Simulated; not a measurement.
The calculation used DFT r2SCAN, scalar-relativistic, plane waves, PAW.

Structure of NbGa3:

```yaml
crystal:
  lattice:
    - [-1.89559, 1.89559, 4.36072]
    - [1.89559, -1.89559, 4.36072]
    - [1.89559, 1.89559, -4.36072]
  atoms:
    - { symbol: Nb, position: [0.00000, 0.00000, 0.00000] }
    - { symbol: Ga, position: [0.50000, 0.50000, 0.00000] }
    - { symbol: Ga, position: [0.75000, 0.25000, 0.50000] }
    - { symbol: Ga, position: [0.25000, 0.75000, 0.50000] }
```

Plane waves to 500 eV, a k mesh through Γ of 16×16×16 on the computed 4-atom cell and Gaussian smearing (0.10 eV); no spin polarisation.

Levels along Γ–X–P–N–Γ–M–S | S0–Γ | X–R | G–M, in eV from the Fermi level, sorted by energy at each point. Points in fractions of the primitive reciprocal vectors: Γ (0.000 0.000 0.000), X (0.000 0.000 0.500), P (0.250 0.250 0.250), N (0.000 0.500 0.000), M (0.500 0.500 -0.500), S (0.297 0.703 -0.297), S0 (-0.297 0.297 0.297), R (-0.094 0.094 0.500), G (0.500 0.500 -0.094).
| point | k (1/Å, with 2π) | band 23 | band 24 | band 25 | band 26 | band 27 | band 28 | band 29 |
| --- | --- | --- | --- | --- | --- | --- | --- | --- |
| Γ | 0.000 | -2.71 | -2.53 | -2.53 | -0.05 | 0.32 | 1.68 | 1.68 |
| - | 0.167 | -3.10 | -2.80 | -2.32 | -0.48 | 0.65 | 1.83 | 2.02 |
| - | 0.335 | -4.05 | -3.01 | -1.98 | -1.76 | 1.81 | 2.14 | 2.17 |
| - | 0.502 | -4.54 | -3.23 | -2.72 | -1.86 | 1.98 | 2.33 | 2.59 |
| - | 0.670 | -4.71 | -3.38 | -2.83 | -2.00 | 1.56 | 2.24 | 2.27 |
| - | 0.837 | -4.79 | -3.47 | -2.74 | -2.25 | 0.70 | 2.00 | 2.73 |
| - | 1.004 | -4.82 | -3.50 | -3.23 | -2.44 | 1.09 | 1.78 | 2.92 |
| X | 1.172 | -4.83 | -3.56 | -3.51 | -2.50 | 1.69 | 1.98 | 2.20 |
| - | 1.223 | -4.88 | -3.50 | -3.49 | -2.52 | 1.69 | 1.95 | 2.21 |
| - | 1.275 | -5.01 | -3.47 | -3.31 | -2.56 | 1.69 | 1.85 | 2.25 |
| - | 1.326 | -5.16 | -3.41 | -3.07 | -2.63 | 1.66 | 1.69 | 2.31 |
| - | 1.378 | -5.30 | -3.34 | -2.82 | -2.71 | 1.40 | 1.69 | 2.39 |
| - | 1.429 | -5.41 | -3.25 | -2.81 | -2.59 | 1.14 | 1.69 | 2.47 |
| - | 1.481 | -5.48 | -3.14 | -2.92 | -2.43 | 0.96 | 1.69 | 2.44 |
| P | 1.532 | -5.50 | -3.04 | -3.04 | -2.37 | 0.89 | 1.69 | 2.44 |
| - | 1.651 | -5.05 | -3.17 | -3.03 | -2.28 | 0.84 | 1.65 | 2.29 |
| - | 1.769 | -4.32 | -3.41 | -3.02 | -2.04 | 0.63 | 1.65 | 2.38 |
| - | 1.887 | -4.21 | -3.06 | -2.96 | -1.70 | 0.40 | 1.63 | 2.25 |
| - | 2.006 | -4.55 | -2.88 | -2.30 | -1.30 | 0.37 | 1.57 | 2.25 |
| - | 2.124 | -4.86 | -2.80 | -1.79 | -0.91 | 0.78 | 1.52 | 2.38 |
| - | 2.242 | -4.71 | -2.74 | -1.60 | -0.61 | 1.44 | 1.67 | 2.57 |
| N | 2.361 | -4.63 | -2.72 | -1.56 | -0.49 | 1.45 | 2.33 | 2.64 |
| - | 2.490 | -4.50 | -2.65 | -1.61 | -0.65 | 1.25 | 2.49 | 2.51 |
| - | 2.619 | -4.17 | -2.46 | -1.75 | -0.98 | 0.90 | 2.12 | 2.81 |
| - | 2.748 | -3.75 | -2.20 | -2.02 | -1.29 | 0.64 | 1.93 | 2.92 |
| - | 2.877 | -3.37 | -2.36 | -2.15 | -1.22 | 0.63 | 2.00 | 2.29 |
| - | 3.006 | -3.13 | -2.61 | -2.32 | -0.72 | 0.87 | 1.33 | 2.48 |
| - | 3.135 | -2.86 | -2.65 | -2.48 | -0.09 | 0.36 | 1.44 | 2.15 |
| Γ | 3.264 | -2.71 | -2.53 | -2.53 | -0.05 | 0.32 | 1.68 | 1.68 |
| - | 3.367 | -2.77 | -2.51 | -2.51 | 0.08 | 0.32 | 1.61 | 1.61 |
| - | 3.470 | -2.61 | -2.44 | -2.44 | 0.33 | 0.44 | 1.42 | 1.42 |
| - | 3.573 | -2.32 | -2.32 | -1.95 | 0.34 | 0.97 | 1.12 | 1.12 |
| - | 3.676 | -2.17 | -2.17 | -1.48 | 0.34 | 0.77 | 0.77 | 1.61 |
| - | 3.779 | -2.01 | -2.01 | -1.24 | 0.35 | 0.42 | 0.42 | 2.33 |
| - | 3.882 | -1.86 | -1.86 | -1.16 | 0.15 | 0.15 | 0.35 | 3.06 |
| M | 3.985 | -1.80 | -1.80 | -1.14 | 0.05 | 0.05 | 0.36 | 3.48 |
| - | 4.081 | -1.92 | -1.83 | -0.91 | -0.03 | 0.05 | 0.37 | 3.42 |
| - | 4.177 | -1.98 | -1.93 | -0.53 | -0.23 | 0.04 | 0.43 | 3.07 |
| - | 4.273 | -2.08 | -1.93 | -0.51 | -0.16 | 0.03 | 0.58 | 2.48 |
| - | 4.369 | -2.26 | -1.83 | -0.83 | -0.01 | 0.17 | 0.81 | 1.87 |
| - | 4.465 | -2.43 | -1.76 | -1.15 | -0.07 | 0.47 | 1.14 | 1.38 |
| - | 4.561 | -2.58 | -1.82 | -1.46 | -0.17 | 0.74 | 1.15 | 1.57 |
| S | 4.657 | -2.67 | -2.07 | -1.74 | -0.33 | 0.95 | 1.22 | 2.08 |
| S0 | 4.657 | -2.67 | -2.07 | -1.74 | -0.33 | 0.95 | 1.22 | 2.08 |
| - | 4.798 | -2.68 | -2.65 | -2.10 | -0.67 | 1.36 | 1.46 | 2.49 |
| - | 4.938 | -3.29 | -2.52 | -2.41 | -1.09 | 1.26 | 2.06 | 2.13 |
| - | 5.079 | -3.77 | -2.67 | -2.18 | -1.53 | 0.96 | 1.89 | 2.84 |
| - | 5.220 | -3.61 | -2.88 | -1.94 | -1.66 | 0.76 | 1.97 | 2.73 |
| - | 5.361 | -3.08 | -2.98 | -2.26 | -0.99 | 0.91 | 1.50 | 2.42 |
| - | 5.501 | -2.81 | -2.79 | -2.46 | -0.21 | 0.47 | 1.37 | 2.33 |
| Γ | 5.642 | -2.71 | -2.53 | -2.53 | -0.05 | 0.32 | 1.68 | 1.68 |
| X | 5.642 | -4.83 | -3.56 | -3.51 | -2.50 | 1.69 | 1.98 | 2.20 |
| - | 5.674 | -4.78 | -3.66 | -3.42 | -2.50 | 1.67 | 1.98 | 2.23 |
| - | 5.705 | -4.65 | -3.79 | -3.31 | -2.49 | 1.59 | 1.98 | 2.31 |
| - | 5.737 | -4.46 | -3.93 | -3.21 | -2.48 | 1.50 | 1.98 | 2.42 |
| - | 5.769 | -4.23 | -4.07 | -3.11 | -2.45 | 1.40 | 1.98 | 2.51 |
| - | 5.800 | -4.21 | -3.97 | -3.02 | -2.42 | 1.30 | 1.98 | 2.38 |
| - | 5.832 | -4.36 | -3.70 | -2.93 | -2.39 | 1.20 | 1.96 | 2.27 |
| R | 5.864 | -4.50 | -3.42 | -2.84 | -2.35 | 1.11 | 1.94 | 2.16 |
| G | 5.864 | -4.50 | -3.42 | -2.84 | -2.35 | 1.11 | 1.94 | 2.16 |
| - | 5.999 | -5.01 | -2.45 | -2.16 | -2.10 | 0.74 | 1.78 | 1.84 |
| - | 6.135 | -5.13 | -2.03 | -1.76 | -1.02 | 0.42 | 1.52 | 1.92 |
| - | 6.271 | -4.77 | -1.56 | -1.34 | -0.34 | 0.12 | 1.21 | 2.69 |
| - | 6.407 | -4.09 | -1.12 | -0.87 | -0.27 | -0.10 | 0.89 | 3.62 |
| - | 6.542 | -3.24 | -0.82 | -0.81 | -0.42 | -0.01 | 0.58 | 3.44 |
| - | 6.678 | -2.36 | -1.44 | -0.86 | -0.08 | 0.03 | 0.40 | 3.43 |
| M | 6.814 | -1.80 | -1.80 | -1.14 | 0.05 | 0.05 | 0.36 | 3.48 |

Cost: 1 run of about 3.7 core-minutes, on Intel Xeon Platinum 8559C (Emerald Rapids) (shared hosts).